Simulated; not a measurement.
# RuB₂: enthalpy against pressure

RuB₂, Pmmn, a = 2.852 Å, b = 4.623 Å, c = 4.023 Å. The structure is a COD entry; whether it is the stable form wasn't checked. The program: PBEsol, PAW, 420 eV, Γ-centred 12×8×10 mesh on 6 atoms, Gaussian smearing 0.10 eV; no spin polarisation. Cell and atoms are relaxed at each pressure, and no other structure is tried, so the rows at high pressure may lie past a change of phase. y is the enthalpy over the state at zero pressure; there V0 = 8.841 Å³/atom. The pressures are the targets, met within 0.01 GPa.

| P (GPa) | y (eV/atom) |
| --- | --- |
| -2.0 | -0.1107 |
| 0.0 | 0.0000 |
| 2.0 | 0.1100 |
| 5.0 | ? |
| 10.0 | 0.5431 |
| 20.0 | 1.0705 |
| 40.0 | 2.0857 |

**Question.** Fit y = c1 P + c2 P² + c3 P³ to the other rows, say what c1 and c2 mean, and predict the missing value.

**Answer.** Least squares on the rows shown. y = 0.055164 P − 8.8386×10⁻⁵ P² + 3.2134×10⁻⁷ P³. Since dH/dP = V, c1 is V0: 0.055164 eV/GPa × 160.2 = 8.837 Å³ against 8.841; c2 = −V0/(2B0) gives B0 = 312 GPa, where a Birch–Murnaghan fit to the volumes of the same runs (not shown) gives 299 GPa: a cubic over this range folds the higher terms into c2. At P = 5.0 the fit asked for gives 0.2737 eV/atom. The run gave 0.2737 eV/atom, the same to the digits shown.

Time and hardware: 7 of the runs behind this (inputs of 6 atoms) needed 73 s to 2.4 min of wall time each (median 98 s), on one thread of Arm Neoverse V1 or Intel Xeon Platinum 8259CL (Skylake/Cascade Lake). Among them: PBEsol cell relaxation, 2.4 min. The hosts were shared with other jobs. The program was a development build.
